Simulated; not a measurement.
The system is Fe2Ge.

```xyz
3
Lattice="4.1636 0.0000 0.0000 -2.0818 3.6058 0.0000 0.0000 0.0000 2.6265" Properties=species:S:1:pos:R:3 pbc="T T T"
Ge    0.0000    0.0000    0.0000
Fe    0.0000    2.4039    1.3132
Fe    2.0818    1.2019    1.3132
```

The cell comes from a database or a generator and needn't be the stable form of this composition.

- Program: an electronic-structure code
- Task: single point
- Functional: PBEsol
- Potentials or basis: all-electron LAPW, scalar-relativistic
- Cutoff: 331 eV (chosen from the basis error)
- Basis error allowed: 0.001 eV/atom
- k mesh: 7 × 7 × 10
- Occupations: fermi-dirac, width 0.05 eV
- Spin: collinear spin, ferromagnetic start
- Starting moments: [0.0, 3.0, 3.0] μB

On this cell: pressure -7.0 GPa; largest force under 0.003 eV/Å; net moment 5.05 μB per cell; site moments Ge +0.01; Fe +2.50 μB; band gap on the k mesh none (metal or under the smearing width).

The same run follows on a disturbed copy (atoms moved at random, drawn with an rms of 0.05 Å):

```
CELL_PARAMETERS angstrom
4.16363 0.00000 0.00000
-2.08182 3.60581 0.00000
0.00000 0.00000 2.62647
ATOMIC_POSITIONS crystal
Ge 0.00423 0.99775 0.99295
Fe 0.34121 0.66797 0.49100
Fe 0.67388 0.34645 0.50767
```

Task: What changes?

Result: The energy (extrapolated to zero smearing) moves by +2.4 meV/atom; pressure -7.0 GPa; largest force 0.491 eV/Å; net moment 5.03 μB per cell; site moments Ge +0.01; Fe +2.49, +2.48 μB; band gap on the k mesh none (metal or under the smearing width).

Forces in eV/Å, atoms in the order of the input:
```
Ge  -0.014  0.141  0.016
Fe  -0.201  0.239 -0.241
Fe   0.214 -0.380  0.225
```

Stress tensor (GPa, compression positive):
```
-6.50 -0.56  0.03
-0.56 -8.06  0.00
 0.03  0.00 -6.30
```

Cost: of two timed runs behind this (PBEsol single point; inputs of 3 atoms), the shorter took 28 s of wall time and the longer 3.1 min, on 4 threads of Intel Xeon Platinum 8259CL (Skylake/Cascade Lake). Launch command: `dft run input.yaml --threads 4 --pin off --max-ram 12288MiB --backend cpu --events-out ev --progress --plain --runs-dir out`. The hosts were shared, and the program was a development build.
